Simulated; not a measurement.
# NbRu3: relaxation and properties

An exercise on one series of results from a longer session: the logs are not shown, and one member is left open.

Computed with an electronic-structure code (DFT PBEsol, scalar-relativistic, plane waves, PAW, unless a step's input says otherwise).

### The system as given

The structure is cubic, space group Pm-3m (No. 221). Conventional cell: a = 3.880 Å, b = 3.880 Å, c = 3.880 Å, α = 90.00°, β = 90.00°, γ = 90.00°. Nb (site symmetry m-3m) has 12 Ru at 2.74 Å as nearest neighbours. Ru (site symmetry 4/mmm) is surrounded by 4 Nb at 2.74 Å and 8 Ru at 2.74 Å.

Coordinates:

```xyz
4
Lattice="3.8800 0.0000 0.0000 0.0000 3.8800 0.0000 0.0000 0.0000 3.8800" Properties=species:S:1:pos:R:3 pbc="T T T"
Nb    0.0000    0.0000    0.0000
Ru    0.0000    1.9400    1.9400
Ru    1.9400    0.0000    1.9400
Ru    1.9400    1.9400    0.0000
```

The structure comes from the Crystallography Open Database.

The first run:

(A quick probe on a coarse mesh, which set the mesh and smearing, is not shown.)

Input file input.yaml:

```yaml
crystal:
  lattice:
    - [3.88, 0.0, 0.0]
    - [0.0, 3.88, 0.0]
    - [0.0, 0.0, 3.88]
  atoms:
    - { symbol: Nb, position: [0.0, 0.0, 0.0] }
    - { symbol: Ru, position: [0.0, 0.5, 0.5] }
    - { symbol: Ru, position: [0.5, 0.0, 0.5] }
    - { symbol: Ru, position: [0.5, 0.5, 0.0] }
basis:
  ecutwfc: 420
kpoints:
  mp_grid: { grid: [12, 12, 12] }
hamiltonian:
  xc: pbesol
scf:
  occupations: { method: gaussian, width: 0.1 }
output:
  forces: true
  stress: true
  eigenvalues: true
relax:
  adjacent_minimum: "off"
  f_tol: 0.005
  max_steps: 80
  cell: { stress_tol: 0.05 }
```

Launch:

```
$ dft run input.yaml --threads 1 --pin off --max-ram 2560MiB --backend cpu --events-out ev --progress --plain --runs-dir out
```

Steps of the session up to this table: Relaxing cell and atoms; Bands, states and charges; Point at V/V0 = 0.97; The cell scaled to 1.03 of its volume; Volume × 0.94; The cell scaled to 1.06 of its volume.

One table of the session follows, with a row left open; its other results are not shown here.

It belongs to the step «Fit of the equation of state». 

```
volume (Å³/atom)  energy above the lowest point (meV/atom)  pressure (GPa)
          13.422                                      52.7           20.97
          13.851                                      12.4            9.63
          14.279                                       0.0            0.00
          14.708                                         ?               ?
          15.136                                      42.7          -15.06
```

Q: Estimate the row for volume (Å³/atom) = 14.708 from the others.

Worked estimate for «energy above the lowest point (meV/atom)». A straight line through the neighbours (14.279, 0.0) and (15.136, 42.7) gives 0.0 + (42.7 − 0.0) × (14.708 − 14.279) / (15.136 − 14.279) = 21.4; a parabola fitted to 3 rows on both sides gives 10.1.

As computed: energy above the lowest point (meV/atom): 11.3; pressure (GPa): -8.15. In «energy above the lowest point (meV/atom)» the line misses by +10.1 and the parabola by -1.2.

Caveats from the session: The start is a reported cell, which holds thermal expansion that this zero-temperature run lacks.

Wall times with 4 atoms in the input, where recorded: PBEsol single point (6 runs), 2.1 to 46 s each; PBEsol cell relaxation, 43 s. They ran on one thread of Arm Neoverse V2. Each time covers all that its run computed. The hosts were shared, so the times are rough. The program was a development build.
